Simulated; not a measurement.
BiO:

```xyz
2
Lattice="1.9999 1.1546 3.1223 -1.9999 1.1546 3.1223 0.0000 -2.3093 3.1223" Properties=species:S:1:pos:R:3 pbc="T T T"
Bi    0.0000    0.0000    0.0681
O     0.0000    0.0000    2.5078
```

The cell comes from a database or a generator and needn't be the stable form of this composition.

Base run:

```yaml
Program: an electronic-structure code
Functional: PBEsol
Potentials_or_basis: all-electron LAPW, inner shells corrected to Dirac's equation
Cutoff: 295 eV
Density_cutoff: 1181 eV
Basis_error_allowed: 0.001 eV/atom
k_mesh: 8 × 8 × 8
Occupations: fermi-dirac, width 0.05 eV
Spin: no spin polarisation
```

Its results: pressure -2.9 GPa; largest force 0.035 eV/Å.

Q: After a change of settings the same cell gave: pressure -1.5 GPa; largest force 0.060 eV/Å. Which change was it?
A. functional from PBEsol to LDA; potentials or basis from all-electron LAPW, inner shells corrected to Dirac's equation to all-electron LAPW, scalar-relativistic
B. functional from PBEsol to PBE; potentials or basis from all-electron LAPW, inner shells corrected to Dirac's equation to all-electron LAPW, scalar-relativistic
C. potentials or basis from all-electron LAPW, inner shells corrected to Dirac's equation to all-electron LAPW, scalar-relativistic
D. potentials or basis from all-electron LAPW, inner shells corrected to Dirac's equation to all-electron LAPW, non-relativistic

A: D.

Caveats: an odd number of electrons without spin polarisation forces a metal; a magnetic or distorted state may lie lower; relativity is left out, which matters for the heavier elements (some runs).

Not every run made on this cell is shown here.

Cost: 7 timed runs behind this (inputs of 2 atoms) took 17 to 75 s of wall time each (median 46 s), on one thread of various Arm Neoverse and Intel Xeon processors. For example: LDA band structure, 41 s; PBE band structure, 46 s; PBEsol single point, 51 s; PBEsol band structure (2 runs), 73 to 75 s each. This isn't a like-for-like benchmark. The hosts were shared, so the times are rough. The program was a development build.
